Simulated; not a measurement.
The crystal of InGaAs₂ (P-4m2), relaxed at this level, has 25.54 Å³/atom and a gap on the mesh of 0.30 eV:

Space group P-4m2 (No. 115). a = 4.153 Å, b = 4.153 Å, c = 5.922 Å, α = 90.00°, β = 90.00°, γ = 90.00°
```
atom site symmetry x y z
  In    1d      -4m2  0.0000  0.0000  0.5000
  Ga    1b      -4m2  0.5000  0.5000  0.0000
  As    2g      2mm.  0.5000  0.0000  0.7699
```

Cells of 12 atoms of this composition were thrown in at random at the volumes given and pushed apart as soft spheres, like charges further apart, which can already order a small cell. Each cell was relaxed without symmetry on coarser meshes and computed once more; the crystal stands on its own mesh of 8×8×6. All numbers below come from DFT r2SCAN, scalar-relativistic, plane waves, PAW.

Cutoff 500 eV; k points 3×4×4 on the computed 12-atom cell (Γ-centred); Gaussian smearing, width 0.10 eV; no spin polarisation. Other cells take the settings in the table.

The relaxation ran on 2×2×2 (shifted) k points with a smearing of 0.1 eV.

Problem. Where do the relaxations end?

Solution. One draw a row:

```csv
start V/V(crystal),E − E(crystal) (meV/atom),final V/V(crystal),gap on mesh (eV),space group at 0.1 Å,k mesh,P (GPa),largest force (eV/Å),relaxation
1.00,368,0.952,0.00,n/a,4×4×4,0.4,0.31,stopped early
1.08,362,0.964,0.00,n/a,3×4×4,0.3,0.42,stopped early
```

The k mesh is coarse.

Cost: 4 runs of about 86 core-minutes in all (earlier runs that led there not counted), on Intel Xeon Processor @ 2.50GHz (Skylake/Cascade Lake) (shared hosts).